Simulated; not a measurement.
# NaH with Li replacing Na: Gradients around a point defect

Defect: Li replacing Na, neutral cell, 54 atoms; a supercell of NaH (rock salt type, Fm-3m) built from a computed structure from the Materials Project (it need not be an observed phase), with all atoms left at the host's positions.

Space group Fm-3m (No. 225); a = 14.3185 Å.

```
site  Wyckoff  site symmetry       x       y       z
  Li       4a           m-3m  0.0000  0.0000  0.0000
 Na2      48h           m.m2  0.1667  0.1667  0.0000
 Na5      32f            .3m  0.3333  0.1667  0.1667
Na15      24e           4m.m  0.5000  0.5000  0.3333
 H28      32f            .3m  0.1667  0.1667  0.1667
 H30      24e           4m.m  0.5000  0.5000  0.1667
 H32      48i           m.m2  0.5000  0.3333  0.3333
 H41       4b           m-3m  0.5000  0.5000  0.5000
```

One atom of each set is listed; the run and its k-mesh use a cell of 54 atoms with edges of 10.12, 10.12, 10.12 Å.

Level of theory: DFT, PBE, plane waves and PAW, scalar-relativistic, 420 eV cutoff, Γ-centred 3×3×3 k-points, Fermi–Dirac smearing 0.01 eV.

V_zz is the principal component of the electric field gradient with the largest magnitude, η = (V_xx − V_yy)/V_zz and C_Q = eQV_zz/h.

Moments used: Q(7Li) = -40.10 mb; Q(2H) = 2.858 mb; Q(23Na) = 104.0 mb.

Task: What gradients do the nuclei at and around the defect feel?

Result: The run is not spin-polarised.

| site | atoms alike | distance (Å) | to the next image (Å) | V_zz (10²¹ V/m²) | η | C_Q (MHz) |
| --- | --- | --- | --- | --- | --- | --- |
| Li | 1 | 0.00 | 10.12 | 0.00 | – | 0 |
| H30 | 6 | 2.39 | 8.60 | -0.041 | 0.00 | -0.003 |
| Na2 | 12 | 3.37 | 6.75 | -0.046 | 0.97 | -0.116 |
| H28 | 8 | 4.13 | 7.16 | <0.005 | – | ≈0 |
| Na15 | 6 | 4.77 | 7.55 | 0.022 | 0.00 | 0.055 |
| H32 | 12 | 5.34 | 5.34 | <0.005 | – | ≈0 |
| Na5 | 8 | 5.85 | 5.85 | <0.005 | – | ≈0 |
| H41 | 1 | 7.16 | 7.16 | 0.00 | – | 0 |

In the pure host every site is cubic and has no gradient, so all of these come from the defect and its images; values under about 0.05 can also be numerical noise.

The impurity has 6 H at 2.39 Å.

The defect repeats with the cell of 54 atoms, so it feels its images. H32, Na5 and H41 lie about as near to a second image as to the first, so V_zz and η there (zeros too) aren't those beside a lone defect. The neighbours have not yet relaxed around the defect (largest force 0.22 eV/Å), so a real crystal will differ.

Hardware: 1 thread of Intel Xeon 6975P-C (Granite Rapids) (x86_64; 32 cores open to the job, memory cap 3.0 GiB, no GPU), a shared host with a load of 0.3 a core. Wall time 28 s, CPU time 28 s, peak memory 1.3 GiB.
